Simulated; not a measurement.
# HfO2 (Fm-3m): further runs

The runs below take HfO2 through elastic constants, band structure, phonons, with PBE, PBEsol+U, BLYP, r2SCAN, SVWN5, LDA.

All numbers are computed with an electronic-structure code; they aren't measurements. Logs are shortened: lines on timing, memory, paths and dates and some standing lists are left out, and cuts for length are marked.

## 1. Starting point

The structure is cubic, space group Fm-3m (No. 225). Conventional cell: a = 5.115 Å, b = 5.115 Å, c = 5.115 Å, α = 90.00°, β = 90.00°, γ = 90.00°. Hf (site symmetry m-3m) is surrounded by 8 O at 2.21 Å. O (site symmetry -43m) is surrounded by 4 Hf at 2.21 Å.

Measurements of this composition are mostly on another form, of space group No. 14.

## 2. Elastic constants, PBE

Contents of input.yaml:

```yaml
crystal:
  lattice:
    - [0.0, 2.5575, 2.5575]
    - [2.5575, 0.0, 2.5575]
    - [2.5575, 2.5575, 0.0]
  atoms:
    - { symbol: Hf, position: [0.0, 0.0, 0.0] }
    - { symbol: O, position: [0.75, 0.75, 0.75] }
    - { symbol: O, position: [0.25, 0.25, 0.25] }
hamiltonian:
  xc: pbe
  pseudopotentials: { kind: paw }
kpoints:
  mp_grid: { grid: [8, 8, 8] }
scf:
  occupations: { method: fixed }
output:
  forces: true
  stress: true
elastic:
  mode: clamped_ion
  stencil: two_point
```

Potentials or basis: built-in PAW.

The run is started by

```bash
> dft run input.yaml --threads 2 --pin off --max-ram 5120MiB --backend cpu --events-out ev --progress --plain --runs-dir out
```

The program printed:

```text
Warning: RAYON_NUM_THREADS=2 ignored (pool sized by the plan → 2); use --threads N
Engine: dft, x86_64-unknown-linux-gnu
Pseudopotentials: kind: paw
Pseudopotential: Hf, paw, valence charge 26, recommended cutoff 420 eV (normal), Hf.paw
Pseudopotential: O, paw, valence charge 6, recommended cutoff 420 eV (normal), O.paw
Functional definition: PBE
  parameter kappa = 0.804
  parameter beta = 0.06672455060314922
  exchange = pbe_x(kappa = kappa, mu = beta*pi^2/3)
  correlation = pbe_c(beta = beta)
Crystal: 3 atoms, lattice volume = 33.456 Å³
Basis set: ecut = 420 eV, 645 PW (Γ), exchange–correlation on 50×50×50 points (8 copies of the dense FFT grid, shifted against one another)
Bands: 23, of which v1, the nominal top of the filled ones, is band 19 counted from 1 (18 counted from 0)
Symmetry: 48 space group operations
Space group: Fm-3m (ITA 225), of the structure as read, at distance tolerance 3.2e-5 Å
k-points: 29 of 512
Non-local potential: Hf, projectors of the file, l = 0: 3, l = 1: 2, l = 2: 2, l = 3: 3
Non-local potential: O, projectors of the file, l = 0: 2, l = 1: 2, l = 2: 1
PAW form: soft (Blöchl's): semilocal exchange-correlation on the pseudo side does not see the compensation charge
PAW one-centre angular grid: Hf, 590 points (default); XC on 64 Gauss nodes
PAW one-centre angular grid: O, 110 points (default); XC on 64 Gauss nodes
Initial density: superposition of atomic densities (neutral atoms: chi_scale 0, normalization atom), corrected by the library's trained network
Initial wavefunctions: pseudopotential atomic-orbital guess
Functional: x = pbe(κ = 0.804, μ = 0.2195149727645171), c = pbe(β = 0.06672455060314922)
SCF iter   1: F=—  HF=-16861.406321 eV  |F-HF|=—  |Δ(HF+E_count)|=         —  Δρ=2.41e-3  dr2=1.41e-3  ethr=1.77e-3  ⟨swp⟩=4.0  Hψ=2166  notcnv=0  defer=58
preconditioner: auto → none  [insulator: Δε(μ)=3.739 eV  Ē_g=18.148 eV  n_scr=14 (ndim 8)  ℏωp=38.5 eV  f_vac=0.066  ε∞_Penn≈5.5]
SCF iter   2: F=—  HF=-16861.407256 eV  |F-HF|=—  |Δ(HF+E_count)|=   9.34e-4  Δρ=1.84e-3  dr2=8.19e-4  ethr=3.70e-6  ⟨swp⟩=2.0  Hψ=1435  notcnv=0  defer=58
SCF iter   3: F=—  HF=-16861.407145 eV  |F-HF|=—  |Δ(HF+E_count)|=   1.10e-4  Δρ=6.76e-4  dr2=5.72e-5  ethr=2.15e-6  ⟨swp⟩=2.0  Hψ=1009  notcnv=0  defer=58
SCF iter   4: F=—  HF=-16861.407425 eV  |F-HF|=—  |Δ(HF+E_count)|=   2.80e-4  Δρ=1.23e-4  dr2=4.32e-6  ethr=1.50e-7  ⟨swp⟩=2.0  Hψ=1245  notcnv=0  defer=54
SCF iter   5: F=—  HF=-16861.407422 eV  |F-HF|=—  |Δ(HF+E_count)|=   3.06e-6  Δρ=5.52e-5  dr2=6.73e-7  ethr=1.14e-8  ⟨swp⟩=2.1  Hψ=847  notcnv=0
SCF iter   6: F=—  HF=-16861.407420 eV  |F-HF|=—  |Δ(HF+E_count)|=   1.60e-6  Δρ=9.71e-6  dr2=1.58e-8  ethr=1.77e-9  ⟨swp⟩=2.0  Hψ=1181  notcnv=0
SCF iter   7: F=—  HF=-16861.407420 eV  |F-HF|=—  |Δ(HF+E_count)|=   1.61e-8  Δρ=7.20e-6  dr2=1.59e-8  ethr=4.15e-11  ⟨swp⟩=2.2  Hψ=1229  notcnv=0
SCF iter   8: F=—  HF=-16861.407420 eV  |F-HF|=—  |Δ(HF+E_count)|=   3.74e-9  Δρ=1.70e-6  dr2=7.85e-10  ethr=4.15e-11  ⟨swp⟩=2.0  Hψ=788  notcnv=0
SCF iter   9: F=—  HF=-16861.407420 eV  |F-HF|=—  |Δ(HF+E_count)|=  9.46e-11  Δρ=2.15e-7  dr2=1.13e-11  ethr=2.06e-12  ⟨swp⟩=2.1  Hψ=1159  notcnv=0
SCF iter  10: F=-16861.407420 eV  HF=-16861.407420 eV  |F-HF|=0.00e0  |Δ(HF+E_count)|=  7.28e-12  Δρ=1.61e-8  dr2=5.97e-14  ethr=1.00e-12  ⟨swp⟩=4.8  Hψ=3567  notcnv=0
SCF 1 converged in 10 iterations: F = -16861.407420 eV  dr2 = 5.97e-14
Crystal: 3 atoms, lattice volume = 33.389 Å³
Symmetry: 16 space group operations
k-points: 59 of 512
Initial density: handed on by an earlier stage of this run
Initial wavefunctions: those handed on with the density
iter 1 solved again at ethr=6.94e-8 eV; its pass at ethr=3.10e-3 eV (dr2=2.64e-5 eV) is discarded
SCF iter   1: F=—  HF=-16861.408175 eV  |F-HF|=—  |Δ(HF+E_count)|=         —  Δρ=3.24e-4  dr2=2.29e-5  ethr=6.94e-8  ⟨swp⟩=2.1  Hψ=6160  notcnv=0  defer=112
[... 8 lines left out ...]
SCF 2 converged in 8 iterations: F = -16861.408269 eV  dr2 = 4.84e-14
Crystal: 3 atoms, lattice volume = 33.523 Å³
iter 1 solved again at ethr=2.09e-10 eV; its pass at ethr=3.10e-3 eV (dr2=7.95e-8 eV) is discarded
SCF iter   1: F=—  HF=-16861.406167 eV  |F-HF|=—  |Δ(HF+E_count)|=         —  Δρ=1.01e-4  dr2=7.82e-8  ethr=2.09e-10  ⟨swp⟩=2.5  Hψ=6027  notcnv=0  defer=62
preconditioner: auto → none  [insulator: Δε(μ)=3.708 eV  Ē_g=18.144 eV  n_scr=14 (ndim 8)  ℏωp=38.5 eV  f_vac=0.071  ε∞_Penn≈5.5]
SCF iter   2: F=—  HF=-16861.406300 eV  |F-HF|=—  |Δ(HF+E_count)|=   1.33e-4  Δρ=5.04e-5  dr2=2.26e-8  ethr=2.06e-10  ⟨swp⟩=2.0  Hψ=2478  notcnv=0  defer=62
SCF iter   3: F=—  HF=-16861.406309 eV  |F-HF|=—  |Δ(HF+E_count)|=   9.64e-6  Δρ=1.34e-5  dr2=3.83e-8  ethr=5.94e-11  ⟨swp⟩=2.0  Hψ=2242  notcnv=0  defer=62
[... 14 lines left out ...]
SCF iter   5: F=—  HF=-16861.407494 eV  |F-HF|=—  |Δ(HF+E_count)|=   2.31e-8  Δρ=1.83e-6  dr2=4.38e-10  ethr=2.01e-10  ⟨swp⟩=2.0  Hψ=3582  notcnv=0  defer=87
SCF iter   6: F=—  HF=-16861.407494 eV  |F-HF|=—  |Δ(HF+E_count)|=  2.58e-10  Δρ=2.31e-7  dr2=8.69e-12  ethr=1.15e-12  ⟨swp⟩=2.0  Hψ=3854  notcnv=0  defer=87
SCF iter   7: F=—  HF=-16861.407494 eV  |F-HF|=—  |Δ(HF+E_count)|=    0.00e0  Δρ=1.23e-7  dr2=2.36e-12  ethr=2.29e-14 (applied; sched 1.00e-12)  ⟨swp⟩=2.6  Hψ=4114  notcnv=0  defer=87
SCF iter   8: F=—  HF=-16861.407494 eV  |F-HF|=—  |Δ(HF+E_count)|=  7.28e-12  Δρ=2.39e-8  dr2=1.17e-13  ethr=6.21e-15 (applied; sched 1.00e-12)  ⟨swp⟩=2.0  Hψ=3931  notcnv=0  defer=87
SCF iter   9: F=-16861.407494 eV  HF=-16861.407494 eV  |F-HF|=1.09e-11  |Δ(HF+E_count)|=  3.64e-12  Δρ=7.73e-9  dr2=1.29e-14  ethr=1.00e-12  ⟨swp⟩=4.4  Hψ=7785  notcnv=0
SCF 4 converged in 9 iterations: F = -16861.407494 eV  dr2 = 1.29e-14
iter 1 solved again at ethr=8.46e-11 eV; its pass at ethr=3.10e-3 eV (dr2=3.22e-8 eV) is discarded
SCF iter   1: F=—  HF=-16861.407379 eV  |F-HF|=—  |Δ(HF+E_count)|=         —  Δρ=5.85e-5  dr2=3.19e-8  ethr=8.46e-11  ⟨swp⟩=2.4  Hψ=9614  notcnv=0  defer=107
SCF iter   2: F=—  HF=-16861.407491 eV  |F-HF|=—  |Δ(HF+E_count)|=   1.12e-4  Δρ=2.95e-5  dr2=1.12e-8  ethr=8.39e-11  ⟨swp⟩=2.1  Hψ=3998  notcnv=0  defer=107
SCF iter   3: F=—  HF=-16861.407494 eV  |F-HF|=—  |Δ(HF+E_count)|=   2.81e-6  Δρ=1.12e-5  dr2=9.68e-9  ethr=2.94e-11  ⟨swp⟩=2.0  Hψ=3610  notcnv=0  defer=107
SCF iter   4: F=—  HF=-16861.407494 eV  |F-HF|=—  |Δ(HF+E_count)|=   3.29e-7  Δρ=2.55e-6  dr2=1.66e-10  ethr=2.55e-11  ⟨swp⟩=2.0  Hψ=2815  notcnv=0  defer=107
SCF iter   5: F=—  HF=-16861.407494 eV  |F-HF|=—  |Δ(HF+E_count)|=   2.23e-8  Δρ=1.88e-7  dr2=7.94e-12  ethr=4.36e-13 (applied; sched 1.00e-12)  ⟨swp⟩=2.0  Hψ=3563  notcnv=0  defer=107
SCF iter   6: F=—  HF=-16861.407494 eV  |F-HF|=—  |Δ(HF+E_count)|=  7.28e-12  Δρ=6.18e-8  dr2=2.58e-13  ethr=2.09e-14 (applied; sched 1.00e-12)  ⟨swp⟩=2.0  Hψ=3985  notcnv=0  defer=107
SCF iter   7: F=-16861.407494 eV  HF=-16861.407494 eV  |F-HF|=3.64e-12  |Δ(HF+E_count)|=  3.64e-12  Δρ=1.10e-8  dr2=2.29e-14  ethr=1.00e-12  ⟨swp⟩=4.1  Hψ=7979  notcnv=0
SCF 5 converged in 7 iterations: F = -16861.407494 eV  dr2 = 2.29e-14
SCF converged after 10 iterations
Free energy (F): -16861.407420 eV
Harris-Foulkes:  -16861.407420 eV  (|F-HF|=0.00e0)
Internal energy: -16861.407420 eV  (E = F + TS)
E sigma→0 (E₀):  -16861.407420 eV
Fermi energy:    15.524936 eV
--- Per-component energies (eV) ---
  E_band       = 31.854397
  E_kinetic    = 769.826772
  E_local      = -5811.756470  (includes V_loc(G=0)·N_el)
  E_nonlocal   = -1147.589173
  E_hartree    = 2659.723315
  E_xc         = -447.325576
  E_vxc        = -454.251510  (∫ρ·V_xc dr)
  E_paw        = -7242.184085  (= ΣΔE_a)
  E_vpaw       = 1356.173212  (= ΣTr[D̂ρ^β])
  E_aug_tail   = 0.004955  (compensation charges beyond the density's cutoff)
  E_ewald      = -5642.107159
  E_smearing   = -0.000000  (= −TS)
  E_closure    = -0.000000  (closes the sum)
  Σ components = -16861.407420   (vs F -16861.407420, Δ=0.00e0)
--- Forces (eV/Å), atoms counted from 1 ---
  atom   1  Hf    -0.00000000     0.00000000     0.00000000
  atom   2  O      0.00000000     0.00000000     0.00000000
  atom   3  O      0.00000000    -0.00000000    -0.00000000
  max |Σ_I F_I| component: 5.78e-18 eV/Å
--- Stress (GPa, compression-positive) ---
       -2.461288       0.000000      -0.000000
        0.000000      -2.461288      -0.000000
       -0.000000       0.000000      -2.461288
  P = ⅓ Tr σ = -2.4613 GPa (-24.613 kbar)
--- Band table (eV; the first three rows and the last of 29) ---
  k-point 0: bands = ["-45.6329", "-14.1575", "-14.1575", "-14.1575", "-3.0841", "-0.3480", "4.4659", "4.4659", "4.4659", "4.5272", "4.5272", "4.5272", "4.7221", "10.2960", "10.2960", "10.2960", "14.9190", "14.9190", "14.9190", "19.3478", "19.3478", "21.1025", "25.6339"]
  k-point 1: bands = ["-45.6311", "-14.2183", "-14.1642", "-14.1642", "-2.8908", "-0.4819", "4.4688", "4.4688", "4.4696", "4.5221", "4.5221", "4.5273", "4.6805", "10.4446", "10.4446", "10.7045", "14.4602", "14.6441", "14.6441", "19.6196", "19.6196", "21.7148", "24.9730"]
  k-point 2: bands = ["-45.6268", "-14.3599", "-14.1802", "-14.1802", "-2.4298", "-0.7619", "4.4746", "4.4746", "4.4811", "4.5121", "4.5121", "4.5277", "4.6056", "10.8099", "10.8099", "11.6508", "13.5538", "14.1358", "14.1358", "20.0282", "20.0282", "22.3826", "24.4686"]
  k-point 28: bands = ["-45.6168", "-14.4234", "-14.4234", "-14.2712", "-1.2474", "-1.2474", "4.4919", "4.4925", "4.4949", "4.4985", "4.4985", "4.5178", "4.5178", "10.3371", "10.5524", "12.9924", "12.9924", "14.1270", "15.3237", "20.2410", "20.5643", "22.3829", "22.3829"]
--- Elastic constants: 2 strain directions × 2 members + reference (group order 48) ---
  dense FFT box of the reference and of every strained cell: 25×25×25
  strains applied: 11, 23; error gains: componentwise 1.00 (the most a stress slope's error grows in a printed constant), spectral 1.73 (1 for all six strains in a standard setting)
  C = ∂σ_k/∂η_j (tension-positive GPa; Voigt order 11 22 33 23 13 12):
       531.622     86.685     86.685     -0.000      0.000      0.000
        86.685    531.622     86.685      0.000     -0.000     -0.000
        86.685     86.685    531.622      0.000     -0.000     -0.000
        -0.000      0.000      0.000     82.508      0.000      0.000
        -0.000      0.000      0.000      0.000     82.508     -0.000
        -0.000      0.000     -0.000      0.000      0.000     82.508
  reference stress σ⁰ (GPa):      2.461      2.461      2.461      0.000      0.000     -0.000
  C* (energy form; C + prestress term) asymmetry max|C*_kj − C*_jk| = 1.421e-14 GPa — a small one proves nothing (zero by symmetry where the batch's group is 432, −43m or m−3m); a large one is finite-difference/SCF noise where every solve meets its electron count
  moduli (Voigt/Reuss/Hill, GPa): K = 235.00/235.00/235.00   G = 138.49/110.25/124.37   E = 317.16   ν = 0.275
  mechanically stable: yes (min eigenvalue of sym C = 82.51 GPa)
  strain η (Voigt 11):  stress-route row diagonal C_11 = 531.62 GPa, energy-path curvature d²(F+E_count+ΔE)/dδ²/Ω₀ = 531.04 GPa
         δ    σ_11 (GPa)             F (eV)   n_scf  n_hpsi   n_pw
    -2.000e-3       1.3930      -16861.4082693       8   27316    664
     2.000e-3       3.5195      -16861.4063093       8   28992    666
  strain η (Voigt 23):  stress-route row diagonal C_44 = 82.51 GPa, energy-path curvature d²(F+E_count+ΔE)/dδ²/Ω₀ = 83.61 GPa
         δ    σ_23 (GPa)             F (eV)   n_scf  n_hpsi   n_pw
    -2.000e-3      -0.1650      -16861.4074942       9   45747    666
     2.000e-3       0.1650      -16861.4074942       7   37600    666
```

It took 6.4 s on 2 threads of AMD EPYC 7B13 (Zen 3), shared host; peak memory 0.43 GiB.

What came out:

```
Free energy                                 : -16861.4074 eV
Pressure                                    : -2.5 GPa
Band gap on the k mesh                      : 3.72 eV, direct
Clamped-ion elastic constants C11, C12, C44 : 532, 87, 83 GPa
Voigt bulk modulus                          : 235 GPa
```

Elastic tensor in Voigt notation (GPa, ions clamped, in the Cartesian axes of the cell as first typed):
```
532  87  87   0   0   0
 87 532  87   0   0   0
 87  87 532   0   0   0
  0   0   0  83   0   0
  0   0   0   0  83   0
  0   0   0   0   0  83
```

Caveat: the pressure holds a Pulay correction of +0.9 GPa for the finite cutoff; spin-orbit coupling is left out, which moves the levels of the heavy elements.

[end of part 1 of 3]
